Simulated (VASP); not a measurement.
The system is LaS.

```
La S
1.0
     0.00000    2.92700    2.92700
     2.92700    0.00000    2.92700
     2.92700    2.92700    0.00000
La S
1 1
Direct
  0.00000 0.00000 0.00000
  0.50000 0.50000 0.50000
```

* Program: VASP 6.6.1
* Task: relaxation of cell and atoms
* Functional: PBEsol
* Potentials or basis: VASP PAW PBE potentials, release 64 (La, S)
* Cutoff: 600 eV
* k mesh: 12 × 12 × 12
* Occupations: methfessel-paxton, width 0.1 eV
* Spin: no spin polarisation

At the start: pressure -2.2 GPa; volume 25.08 Å³/atom.

Question: Where does the relaxation end?

Answer: Over 3 steps the energy falls by 4.6 meV/atom and the volume is 24.43 Å³/atom (-2.6 %); space group Fm-3m (No. 225, to 0.05 Å).

Step by step:
```tsv
step	energy change (eV)	largest force (eV/Å)	pressure (GPa)	volume (Å³)
1	0.0000	0.0000	-2.22	50.15
2	-0.0005	0.0000	2.37	47.67
3	-0.0091	0.0000	-0.02	48.87
```

Final structure:
```xyz
2
Lattice="0.0000 2.9018 2.9018 2.9018 0.0000 2.9018 2.9018 2.9018 0.0000" Properties=species:S:1:pos:R:3 pbc="T T T"
La    0.0000    0.0000    0.0000
S     2.9018    2.9018    2.9018
```

Caveat: the PAW data sets were made with another functional, which shifts forces and pressure a little.

Timing: the PBEsol cell relaxation behind this (2 atoms in its input) took 2.4 min of wall time on one MPI rank of Intel Xeon Platinum 8488C (Sapphire Rapids). The command was `mpirun -np 1 vasp_std > vasp.out`. The host was shared with other jobs.
